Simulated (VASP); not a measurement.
# TaS2 in VASP: a series of runs

Runs on TaS2. Level: PBE+D3(BJ). Tasks: single point.

All numbers are computed with VASP 6.6.1; they aren't measurements. Logs are shortened: lines on timing, memory, paths and dates and some standing lists are left out, and cuts for length are marked.

## (1) The cell of the first run

The cell holds a slab with vacuum, 6 atoms: a = 3.344 Å, b = 3.344 Å, c = 23.670 Å, α = 90.00°, β = 90.00°, γ = 120.00°.

## (2) Single point, PBE+D3(BJ) (upper layer slid by (0/6, 3/6) of the cell)

Contents of INCAR:

```
SYSTEM = TaS2
PREC = Accurate
ENCUT = 520
EDIFF = 1E-6
ISMEAR = 0
SIGMA = 0.1
LREAL = .FALSE.
LASPH = .TRUE.
NELM = 100
ALGO = Fast
ISIF = 2
LWAVE = .FALSE.
LCHARG = .FALSE.
LDIPOL = .TRUE.
IDIPOL = 3
DIPOL = 0.5 0.5 0.395
GGA = PE
IVDW = 12
NBANDS = 32
```

Contents of KPOINTS:

```
regular mesh
0
G
  12 12 1
  0 0 0
```

Contents of POSCAR:

```
TaS2
1.0
    3.3435339131      0.0000000000      0.0000000000
   -1.6717669565      2.8955853071      0.0000000000
    0.0000000000      0.0000000000     23.6702361701
S Ta
4 2
Direct
    0.6666666667      0.3333333333      0.1901121716
    0.3333333333      0.6666666667      0.3204496157
    0.3333333333      1.1666666667      0.4700045240
    0.0000000000      1.5000000000      0.6003419682
    0.0000000000      0.0000000000      0.2552808937
   -0.3333333333      0.8333333333      0.5351732461
```

Potentials or basis: VASP PAW PBE potentials, release 64 (S, Ta_pv).

On the command line:

```bash
$ cat potpaw_PBE.64/S/POTCAR potpaw_PBE.64/Ta_pv/POTCAR > POTCAR
$ mpirun -np 1 vasp_std > vasp.out
```

OUTCAR:

```text
SYSTEM = TaS2
   PREC = Accurate
   ENCUT = 520
   EDIFF = 1E-6
   ISMEAR = 0
   LREAL = .FALSE.
   LASPH = .TRUE.
   NELM = 100
   ISIF = 2
   GGA = PE
   IVDW = 12
 IVDW          = 12

 ion  position               nearest neighbor table
   1  0.667  0.333  0.190-   5 2.47   5 2.47   5 2.47
   2  0.333  0.667  0.320-   5 2.47   5 2.47   5 2.47
   3  0.333  0.167  0.470-   6 2.47   6 2.47   6 2.47
   4  0.000  0.500  0.600-   6 2.47   6 2.47   6 2.47
   5  0.000  0.000  0.255-   2 2.47   2 2.47   2 2.47   1 2.47   1 2.47   1 2.47
   6  0.667  0.833  0.535-   3 2.47   4 2.47   3 2.47   4 2.47   4 2.47   3 2.47

  LATTYP: Found a hexagonal cell.
 ALAT       =     3.3435339131
 C/A-ratio  =     7.0794066354

  Lattice vectors:

 A1 = (   3.3435339131,   0.0000000000,   0.0000000000)
 A2 = (  -1.6717669565,   2.8955853071,   0.0000000000)
 A3 = (   0.0000000000,   0.0000000000,  23.6702361701)

Analysis of symmetry for initial positions (statically):
=====================================================================
 Subroutine PRICEL returns:
 Original cell was already a primitive cell.

 Routine SETGRP: Setting up the symmetry group for a
 hexagonal supercell.

 Subroutine GETGRP returns: Found  4 space group operations
 (whereof  2 operations were pure point group operations)
 out of a pool of 24 trial point group operations.

The static configuration has the point symmetry C_1h.
 The point group associated with its full space group is C_2h.

Analysis of symmetry for dynamics (positions and initial velocities):
=====================================================================
 Subroutine PRICEL returns:
 Original cell was already a primitive cell.

 Routine SETGRP: Setting up the symmetry group for a
 hexagonal supercell.

 Subroutine GETGRP returns: Found  4 space group operations
 (whereof  2 operations were pure point group operations)
 out of a pool of 24 trial point group operations.

The dynamic configuration has the point symmetry C_1h.
 The point group associated with its full space group is C_2h.

 Subroutine INISYM returns: Found  4 space group operations
 (whereof  2 operations are pure point group operations),
 and found     1 'primitive' translations

----------------------------------------------------------------------------------------

                                     Primitive cell

  volume of cell :     229.1631

  direct lattice vectors                    reciprocal lattice vectors
     3.343533913  0.000000000  0.000000000     0.299084749  0.172676660  0.000000000
    -1.671766956  2.895585307  0.000000000     0.000000000  0.345353320  0.000000000
     0.000000000  0.000000000 23.670236170     0.000000000  0.000000000  0.042247149

  length of vectors
     3.343533913  3.343533913 23.670236170     0.345353320  0.345353320  0.042247149

  position of ions in fractional coordinates (direct lattice)
     0.666666667  0.333333333  0.190112172
     0.333333333  0.666666667  0.320449616
     0.333333333  0.166666667  0.470004524
     0.000000000  0.500000000  0.600341968
     0.000000000  0.000000000  0.255280894
     0.666666667  0.833333333  0.535173246

  ion indices of the primitive-cell ions
   primitive index   ion index
                 1           1
                 2           2
                 3           3
                 4           4
                 5           5
                 6           6

----------------------------------------------------------------------------------------

 KPOINTS: regular mesh

Automatic generation of k-mesh.
 Grid dimensions read from file:
 generate k-points for:   12   12    1

 Generating k-lattice:

  Cartesian coordinates                     Fractional coordinates (reciprocal lattice)
     0.024923729  0.014389722  0.000000000     0.083333333  0.000000000  0.000000000
     0.000000000  0.028779443  0.000000000     0.000000000  0.083333333  0.000000000
     0.000000000  0.000000000  0.042247149     0.000000000  0.000000000  1.000000000

  Length of vectors
     0.028779443  0.028779443  0.042247149

  Shift w.r.t. Gamma in fractional coordinates (k-lattice)
     0.000000000  0.000000000  0.000000000

 Subroutine IBZKPT returns following result:
 ===========================================

 Found     43 irreducible k-points:

 Following reciprocal coordinates:
            Coordinates               Weight
  0.000000  0.000000  0.000000      1.000000
  0.083333  0.000000  0.000000      2.000000
  0.000000  0.083333  0.000000      4.000000
  0.166667 -0.000000  0.000000      2.000000
  0.000000  0.166667  0.000000      4.000000
  0.250000  0.000000  0.000000      2.000000
[... 16 lines left out ...]
 -0.083333  0.416667  0.000000      4.000000
 -0.416667  0.333333  0.000000      4.000000
 [... further k-points ...]
   k-points           NKPTS =     43   k-points in BZ     NKDIM =     43   number of bands    NBANDS=     32
   number of dos      NEDOS =    301   number of ions     NIONS =      6
   total plane-waves  NPLWV = 141120
   dimension x,y,z NGX =    28 NGY =   28 NGZ =  180
   dimension x,y,z NGXF=    56 NGYF=   56 NGZF=  360
   ions per type =               4   2
   NGX,Y,Z   is equivalent  to a cutoff of  13.92, 13.92, 12.64 a.u.
   NGXF,Y,Z  is equivalent  to a cutoff of  27.84, 27.84, 25.28 a.u.
 SYSTEM =  TaS2
   PREC   = accura    normal or accurate (medium, high low for compatibility)
   ISTART =      0    job   : 0-new  1-cont  2-samecut
   ICHARG =      2    charge: 1-file 2-atom 10-const
   ISPIN  =      1    spin polarized calculation?
   LNONCOLLINEAR =      F non collinear calculations
   LSORBIT =      F    spin-orbit coupling
   LASPH  =      T    aspherical Exc in radial PAW
   ENCUT  =  520.0 eV  38.22 Ry    6.18 a.u.   6.22  6.22 44.01*2*pi/ulx,y,z
   NELM   =    100;   NELMIN=  2; NELMDL= -5     # of ELM steps
   EDIFF  = 0.1E-05   stopping-criterion for ELM
   LREAL  =      F    real-space projection
   EDIFFG = 0.1E-04   stopping-criterion for IOM
   NSW    =      0    number of steps for IOM
   IBRION =     -1    ionic relax: 0-MD 1-quasi-New 2-CG
   NFREE  =      0    steps in history (QN), initial steepest desc. (CG)
   ISIF   =      2    stress and relaxation
   ISYM   =      2    0-nonsym 1-usesym 2-fastsym
   POTIM  = 0.5000    time-step for ionic-motion
   TEBEG  =    0.0;   TEEND  =   0.0 temperature during run
   PSTRESS=    0.0 pullay stress
   NELECT =      46.0000    total number of electrons
   NUPDOWN=      -1.0000    fix difference up-down
   EMIN   =  10.00;   EMAX   =-10.00  energy-range for DOS
   EFERMI =   0.00;   METHOD = LEGACY
   ISMEAR =     0;   SIGMA  =   0.10  broadening in eV -4-tet -1-fermi 0-gaus
   EFERMI_NEDOS =   21; number of points for ismear=-14 and -15
   IALGO  =     68    algorithm
   IMIX   =      4    mixing-type and parameters
     AMIX     =   0.40;   BMIX     =  1.00
     AMIX_MAG =   1.60;   BMIX_MAG =  1.00
  volume/ion in A,a.u.               =      38.19       257.74
  Fermi-wavevector in a.u.,A,eV,Ry     =   0.958545  1.811388 12.501151  0.918809
  Thomas-Fermi vector in A             =   2.087662
   LORBIT       =      0    0 simple, 1 ext, 2 COOP (PROOUT), +10 PAW based schemes
   GGA     = PE    functional components
   LHFCALC =     F    Hartree Fock is set to
   AEXX    =    0.0000 exact exchange contribution
   IVDW    =    12    specifies the selected vdW correction
   LEPSILON=     F    determine dielectric tensor
   LRPA    =     F    only Hartree local field effects (RPA)
 non-spin polarized calculation
 RMM-DIIS sequential band-by-band and
 Gauss-broadening in eV      SIGMA  =   0.10
  energy-cutoff  :      520.00
  volume of cell :      229.16
 maximum number of plane-waves:      6209
 NGX is ok and might be reduce to    28
   NGX = 13   NGY = 13   NGZ = 89

 dipolmoment           0.000000      0.000000     -0.000000 electrons x Angstroem

 number of electron      45.9999998 magnetization

 dipolmoment           0.000000      0.000000      0.000001 electrons x Angstroem

 Free energy of the ion-electron system (eV)
  ---------------------------------------------------
  ext. energy  EPLUGINS =         0.00000000
  ---------------------------------------------------
  free energy    TOTEN  =       -46.30651098 eV

  energy without entropy =      -46.29066843  energy(sigma->0) =      -46.29858971

 E-fermi :   0.3076     XC(G=0):  -5.8131

 val. band max:        0.2922567953   @ k =  -0.1667  -0.4167   0.0000
 cond. band min:       0.3301837077   @ k =   0.4167   0.1667   0.0000
 fundamental gap:      0.0379269124
 Fermi energy:         0.3075900957

 k-point     1 :       0.0000    0.0000    0.0000
  band No.  band energies     occupation
      1     -35.0270      2.00000
      2     -35.0270      2.00000
      3     -35.0077      2.00000
      4     -35.0077      2.00000
      5     -35.0068      2.00000
      6     -35.0067      2.00000
[... 24 lines left out ...]
     31       4.3195      0.00000
     32       4.6000      0.00000

 k-point     2 :       0.0833    0.0000    0.0000
  band No.  band energies     occupation
      1     -35.0268      2.00000
      2     -35.0268      2.00000
      3     -35.0231      2.00000
      4     -35.0231      2.00000
      5     -35.0122      2.00000
      6     -35.0122      2.00000
[... 24 lines left out ...]
     31       4.2217      0.00000
     32       4.3082      0.00000

 k-point     3 :       0.0000    0.0833    0.0000
  band No.  band energies     occupation
      1     -35.0274      2.00000
      2     -35.0274      2.00000
      3     -35.0232      2.00000
      4     -35.0232      2.00000
      5     -35.0115      2.00000
      6     -35.0115      2.00000
[... 24 lines left out ...]
     31       4.2576      0.00000
     32       4.2699      0.00000

 k-point     4 :       0.1667   -0.0000    0.0000
  band No.  band energies     occupation
      1     -35.0807      2.00000
      2     -35.0807      2.00000
      3     -35.0247      2.00000
      4     -35.0247      2.00000
      5     -35.0130      2.00000
      6     -35.0129      2.00000
[... 24 lines left out ...]
     31       4.2183      0.00000
     32       4.2989      0.00000

 k-point     5 :       0.0000    0.1667    0.0000
  band No.  band energies     occupation
      1     -35.0814      2.00000
      2     -35.0813      2.00000
      3     -35.0240      2.00000
      4     -35.0240      2.00000
      5     -35.0130      2.00000
      6     -35.0129      2.00000
[... 584 lines left out ...]
     31       4.5621      0.00000
     32       4.8497      0.00000

 k-point    22 :       0.3333    0.0833    0.0000
  band No.  band energies     occupation
      1     -35.2514      2.00000
      2     -35.2514      2.00000
      3     -35.0765      2.00000
      4     -35.0765      2.00000
      5     -34.9777      2.00000
      6     -34.9777      2.00000
[... 24 lines left out ...]
     31       5.1827      0.00000
     32       5.5298      0.00000

 k-point    23 :      -0.0833    0.4167    0.0000
  band No.  band energies     occupation
      1     -35.2522      2.00000
      2     -35.2521      2.00000
      3     -35.0757      2.00000
      4     -35.0757      2.00000
      5     -34.9777      2.00000
      6     -34.9777      2.00000
[... 24 lines left out ...]
     31       5.1646      0.00000
     32       5.8925      0.00000

 k-point    24 :      -0.4167    0.3333    0.0000
  band No.  band energies     occupation
      1     -35.2520      2.00000
      2     -35.2520      2.00000
      3     -35.0759      2.00000
      4     -35.0759      2.00000
      5     -34.9777      2.00000
      6     -34.9777      2.00000
[... 24 lines left out ...]
     31       5.1592      0.00000
     32       5.8988      0.00000

 [... further k-points ...]

------------------------ aborting loop because EDIFF is reached ----------------------------------------

 vacuum level on the upper side and lower side of the slab       (xc-potential included)        -0.173        -0.173

 Edisp (eV)   -1.94161

 E8    (eV) :    -0.8563

  FORCE on cell =-STRESS in cart. coord.  units (eV):
  Direction    XX          YY          ZZ          XY          YZ          ZX
  --------------------------------------------------------------------------------------
  -------------------------------------------------------------------------------------
  Total      -0.28003    -0.27893    -0.82494    -0.00095    -0.00585    -0.01013
  in kB      -1.95781    -1.95014    -5.76753    -0.00664    -0.04089    -0.07083
  external pressure =       -3.23 kB  Pullay stress =        0.00 kB

 VOLUME and BASIS-vectors are now :
 -----------------------------------------------------------------------------
  energy-cutoff  :      520.00
  volume of cell :      229.16
      direct lattice vectors                 reciprocal lattice vectors
     3.343533913  0.000000000  0.000000000     0.299084749  0.172676660  0.000000000
    -1.671766956  2.895585307  0.000000000     0.000000000  0.345353320  0.000000000
     0.000000000  0.000000000 23.670236170     0.000000000  0.000000000  0.042247149

 POSITION                                       TOTAL-FORCE (eV/Angst)
 -----------------------------------------------------------------------------------
      1.67177      0.96520      4.50000         0.003732      0.002155      0.003941
     -0.00000      1.93039      7.58512        -0.002809     -0.001622      0.060486
      0.83588      0.48260     11.12512         0.002809      0.001622     -0.060486
     -0.83588      1.44779     14.21024        -0.003732     -0.002155     -0.003941
      0.00000      0.00000      6.04256        -0.002369     -0.001368      0.075984
      0.83588      2.41299     12.66768         0.002369      0.001368     -0.075984
 -----------------------------------------------------------------------------------
    total drift:                                0.000000      0.000000      0.000103

  FREE ENERGIE OF THE ION-ELECTRON SYSTEM (eV)
  ---------------------------------------------------
  free  energy   TOTEN  =       -48.2481251033 eV

  energy  without entropy=      -48.2322825499  energy(sigma->0) =      -48.24020383

 vacuum level on the upper side and lower side of the slab         5.239         5.239
```

It took 12 min on 1 thread of Intel Xeon Platinum 8488C (Sapphire Rapids), shared host; peak memory 0.51 GiB.

Results:

```yaml
Free_energy: -48.2481 eV
Largest_force: 0.076 eV/Å
Band_gap_on_the_k_mesh: none (metal or under the smearing width)
Dispersion_energy_per_atom: -0.324 eV
```

Forces on the atoms (eV/Å):
```
S    0.004  0.002  0.004
S   -0.003 -0.002  0.060
S    0.003  0.002 -0.060
S   -0.004 -0.002 -0.004
Ta  -0.002 -0.001  0.076
Ta   0.002  0.001 -0.076
```

Levels at points of the mesh, in eV from the Fermi level:
| k point | band 19 | band 20 | band 21 | band 22 | band 23 | band 24 | band 25 | band 26 | band 27 | band 28 |
| --- | --- | --- | --- | --- | --- | --- | --- | --- | --- | --- |
| (0.00, 0.00, 0.00) | -0.73 | -0.72 | -0.71 | -0.69 | 0.14 | 0.14 | 0.14 | 0.14 | 0.18 | 0.54 |
| (0.50, 0.00, 0.00) | -2.99 | -2.73 | -1.96 | -1.92 | -1.20 | -1.13 | 2.55 | 2.55 | 3.11 | 3.13 |
| (0.00, 0.50, 0.00) | -2.96 | -2.80 | -1.94 | -1.94 | -1.22 | -1.11 | 2.55 | 2.55 | 3.12 | 3.13 |

The run has no spin-orbit coupling, so splittings on Ta are missing.

## (3) Single point, PBE+D3(BJ) (upper layer slid by (0/6, 0/6) of the cell)

Contents of INCAR:

```
  PREC = Accurate
  ENCUT = 520
  EDIFF = 1E-6
  ISMEAR = 0
  SIGMA = 0.1
  LREAL = False
  LASPH = True
  NELM = 100
  ALGO = Fast
  ISIF = 2
  LWAVE = False
  LCHARG = True
  LDIPOL = True
  IDIPOL = 3
  DIPOL = 0.5 0.5 0.395
  GGA = PE
  IVDW = 12
  LELF = True
  LVHAR = True
  LVACPOTAV = True
  NBANDS = 32
```

Contents of KPOINTS:

```
regular mesh
0
Gamma
  12 12 1
```

Contents of POSCAR:

```
TaS2
1.0
    3.3435339131      0.0000000000      0.0000000000
   -1.6717669565      2.8955853071      0.0000000000
    0.0000000000      0.0000000000     23.6702361701
S Ta
4 2
Direct
    0.6666666667      0.3333333333      0.1901121716
    0.3333333333      0.6666666667      0.3204496157
    0.3333333333      0.6666666667      0.4700045240
    0.0000000000      1.0000000000      0.6003419682
    0.0000000000      0.0000000000      0.2552808937
   -0.3333333333      0.3333333333      0.5351732461
```

Potentials or basis: VASP PAW PBE potentials, release 64 (S, Ta_pv).

On the command line:

```bash
$ cat potpaw_PBE.64/S/POTCAR potpaw_PBE.64/Ta_pv/POTCAR > POTCAR
$ mpirun -np 1 vasp_std > vasp.out
```

Run time: 5.2 min. Hardware: 1 thread of Intel Xeon Platinum 8488C (Sapphire Rapids), shared host; peak memory 0.42 GiB.

The run converged. Its results:

```
Free energy                     : -48.2320 eV
Largest force                   : 0.084 eV/Å
Band gap on the k mesh          : none (metal or under the smearing width)
Dispersion energy per atom      : -0.323 eV
Work function of the upper face : 5.03 eV
Work function of the lower face : 5.03 eV
```

Forces in eV/Å, atoms in the order of the input:
```
S    0.000  0.000 -0.006
S    0.000  0.000  0.003
S    0.000  0.000 -0.003
S    0.000  0.000  0.006
Ta   0.000  0.000  0.084
Ta   0.000  0.000 -0.084
```

Levels at points of the mesh, in eV from the Fermi level:
```tsv
k point	band 18	band 19	band 20	band 21	band 22	band 23	band 24	band 25	band 26	band 27
(0.00, 0.00, 0.00)	-2.36	-0.74	-0.74	-0.70	-0.70	0.14	0.14	0.14	0.14	0.15
(0.50, 0.00, 0.00)	-3.86	-3.04	-2.69	-1.96	-1.92	-1.23	-1.09	2.55	2.55	3.11
```

Spin-orbit coupling is left out, which matters for the levels of Ta.
